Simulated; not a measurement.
**Stability of a relaxed cell of CdIn2S4**

Atoms and cell were relaxed at zero pressure (3.4 % in volume from the start). The relaxed cell:

```
Cd In S
1.0
     0.00000    5.50840    5.50840
     5.50840    0.00000    5.50840
     5.50840    5.50840    0.00000
Cd In S
2 4 8
Direct
  0.00000 0.00000 0.00000
  0.25000 0.25000 0.25000
  0.62500 0.62500 0.62500
  0.12500 0.62500 0.62500
  0.62500 0.62500 0.12500
  0.62500 0.12500 0.62500
  0.38466 0.38466 0.38466
  0.40397 0.86534 0.86534
  0.38466 0.38466 0.84603
  0.86534 0.40397 0.86534
  0.84603 0.38466 0.38466
  0.86534 0.86534 0.86534
  0.38466 0.84603 0.38466
  0.86534 0.86534 0.40397
```

Space group Fd-3m (No. 227); conventional cell a = 11.017 Å, b = 11.017 Å, c = 11.017 Å, α = 90.00°, β = 90.00°, γ = 90.00°.

Method: PBE, PAW datasets, plane waves to 420 eV, 4×4×4 Γ-centred mesh, fermi-dirac occupations of width 0.100 eV. Spin: none; no U, no spin-orbit coupling.

Q: What is its formation energy?

A: -0.611 eV an atom at 0 K against the elements' lowest computed crystals and the free molecules of gases, with no empirical correction.

Q: Is it stable against splitting into other phases?

A: Among the phases that we computed and relaxed alike, the lowest mixture with other formulas is 29 % CdS + 71 % In₂S₃ (shares of atoms). The cell lies 23 meV an atom below it, so this formula doesn't split. No lower structure of the same formula is in the table beyond the error of 20 meV, so it is stable at this level.

The start was: a database entry at a slightly scaled volume.

Caveats: differences under 20 meV an atom lie within the error of meshes and cutoff; the relaxation keeps the start's symmetry, so a distorted cell may lie lower.

Time and hardware: the run behind this (14 atoms in its input) took 89 s of wall time on 2 threads of Arm Neoverse V2. Command: `dft run input.yaml --threads 2 --pin off --max-ram 3584MiB --backend cpu --events-out ev --progress --plain --runs-dir out`. The host was shared with other jobs. The program was a development build.
